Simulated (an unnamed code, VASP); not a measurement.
This is a calculation of In2Se3 for VASP 6.6.1.

Contents of INCAR:

```
PREC = Accurate
ENCUT = 600
EDIFF = 1E-6
ISMEAR = -1
SIGMA = 0.05
LREAL = F
LASPH = T
NELM = 60
ALGO = Normal
ISIF = 3
LWAVE = F
LCHARG = F
IBRION = 2
NSW = 60
EDIFFG = -0.005
PSTRESS = 0
```

Contents of KPOINTS:

```
Automatic mesh
0
Gamma
  6 6 3
```

The input POSCAR:

```
In2Se3
1.0
    3.9754087609      0.0000000000      0.0000000000
    1.9860987340      3.4440312671      0.0000000000
    0.0164400351      0.0283337680      9.8640783640
In Se
2 3
Direct
    0.6668480600      0.6658312300      0.1896293000
    0.3331519400      0.3341687700      0.8103707000
    0.6665612000      0.6688156900      0.6763452800
    0.3334388000      0.3311843100      0.3236547200
    0.0000000000      0.0000000000      0.0000000000
```

Potentials or basis: VASP PAW LDA potentials, release 64 (In_d, Se).

Launch:

```sh
$ cat potpaw_LDA.64/In_d/POTCAR potpaw_LDA.64/Se/POTCAR > POTCAR
$ mpirun -np 1 vasp_std > vasp.out
```

Set up the same calculation for the unnamed code. Potentials there: unnamed-code PAW.

As run (the cutoff follows the program's own potentials):

input.yaml

```yaml
crystal:
  lattice:
    - [3.9754087609, 0.0, 0.0]
    - [1.986098734, 3.4440312671, 0.0]
    - [0.0164400351, 0.028333768, 9.864078364]
  atoms:
    - { symbol: In, position: [0.66684806, 0.66583123, 0.1896293] }
    - { symbol: In, position: [0.33315194, 0.33416877, 0.8103707] }
    - { symbol: Se, position: [0.6665612, 0.66881569, 0.67634528] }
    - { symbol: Se, position: [0.3334388, 0.33118431, 0.32365472] }
    - { symbol: Se, position: [0.0, 0.0, 0.0] }
hamiltonian:
  xc: lda
  pseudopotentials: { kind: paw }
kpoints:
  mp_grid: { grid: [6, 6, 3] }
scf:
  occupations: { method: fermi_dirac, width: 0.05 }
output:
  forces: true
  stress: true
  eigenvalues: true
relax:
  f_tol: 0.01
  max_steps: 40
  cell: { stress_tol: 0.05 }
```

Potentials or basis: unnamed-code PAW.

The run is started by

```bash
$ dft run input.yaml --threads 2 --pin off --max-ram 5632MiB --backend cpu --events-out ev --progress --plain --runs-dir out
```

Both were run:

|  | VASP | unnamed code | unnamed code less VASP |
| --- | --- | --- | --- |
| gap on the k mesh at the Fermi level, each at its own relaxed structure (eV) | none | none | - |
| relaxed volume (Å³/atom) | 24.40 | 24.33 | -0.065 |
| relaxed cell length with the largest relative difference (Å) | 3.924 | 3.920 | -0.0038 |
| energy change over the relaxation (meV/atom) | -19 | -21 | -1.3 |

A gap of «none» marks a metal or a gap that the smearing closes. The two sets of potentials don't hold the same shells in valence.

Caveats: the plane-wave basis is chosen anew once the cell has moved, so the energies of steps on either side of that aren't comparable (unnamed code); the PAW data sets come from PBE, with cores solved anew for the run's functional, which leaves a small shift of forces and pressure (unnamed code).

Cost of the runs:

- unnamed code: 73 s of wall time on 2 threads of an Arm Neoverse V2, started by `dft run input.yaml --threads 2 --pin off --max-ram 5632MiB --backend cpu --events-out ev --progress --plain --runs-dir out`.

Each run was timed once on a shared host, so it is rough. The unnamed code's time covers its whole relaxation, of 8 steps. The unnamed code was a development build. These times show the scale of the cost.
